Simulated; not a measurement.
# BaF2 with an F vacancy: Gradients around a point defect

Defect: an F vacancy, cell charge +1, 23 atoms; a supercell of BaF2 (fluorite type, Fm-3m) built from a computed structure from the Materials Project (it need not be an observed phase), with the ions relaxed around the defect (PBE).

Space group F-43m (No. 216); a = 12.4515 Å.

| site | Wyckoff | site symmetry | x | y | z |
| --- | --- | --- | --- | --- | --- |
| Ba1 | 16e | .3m | 0.3705 | 0.1295 | 0.3705 |
| Ba4 | 16e | .3m | 0.8740 | 0.8740 | 0.6260 |
| F9 | 24g | 2.mm | 0.7500 | 0.0008 | 0.7500 |
| F15 | 4b | -43m | 0.0000 | 0.5000 | 0.0000 |
| F16 | 4d | -43m | 0.7500 | 0.7500 | 0.7500 |
| F17 | 24f | 2.mm | 0.0000 | 0.7638 | 0.0000 |
| F23 | 4c | -43m | 0.2500 | 0.2500 | 0.2500 |

One atom of each set is listed; the run and its k-mesh use a cell of 23 atoms with edges of 8.80, 8.80, 8.80 Å.

The vacancy sits at fractional position (0.5000, 0.0000, 0.5000).

Computed with an electronic-structure code: DFT, PBE, plane waves and PAW, scalar-relativistic, 420 eV cutoff, Γ-centred 3×3×3 k-points, Fermi–Dirac smearing 0.01 eV, cell charge +1.

Conventions: |V_zz| ≥ |V_yy| ≥ |V_xx|, η = (V_xx − V_yy)/V_zz, C_Q = eQV_zz/h.

Moments used: Q(137Ba) = 236.0 mb. A dash for C_Q marks nuclei without such a moment.

(1) What gradients do the nuclei at and around the defect feel?

Results:

(1) The run is not spin-polarised.

```
site  atoms alike  distance (Å)  V_zz (10²¹ V/m²)     η  C_Q (MHz)
 Ba1            4          2.79             12.60  0.00       71.9
 F17            6          2.94              1.03  0.29          –
  F9            6          4.40             -0.48  0.08          –
 Ba4            4          5.16             -1.17  0.00      -6.68
 F16            1          5.39              0.00     –          –
 F23            1          5.39              0.00     –          –
 F15            1          6.23              0.00     –          –
```

In the pure host every site is cubic and has no gradient, so all of these come from the defect and its images.

The defect repeats with the cell of 23 atoms, so it feels its images. F9, Ba4, F16, F23 and F15 lie about as near to a second image as to the first, so V_zz and η there (zeros too) aren't those beside a lone defect. A uniform background compensates the cell's charge. Without spin–orbit coupling (the program notes it for Ba) the gradients can shift by some per cent, and by up to a factor of two, as the program warns.

Time and hardware: the run behind this (23 atoms in its input) needed 70 s (wall time) on one thread of Intel Xeon Platinum 8488C (Sapphire Rapids). Command: `dft run input.yaml --threads 1 --pin off --max-ram 2560MiB --backend cpu --events-out ev --progress --plain --runs-dir out`. The machine was shared, so the time is rough. The program was a development build.
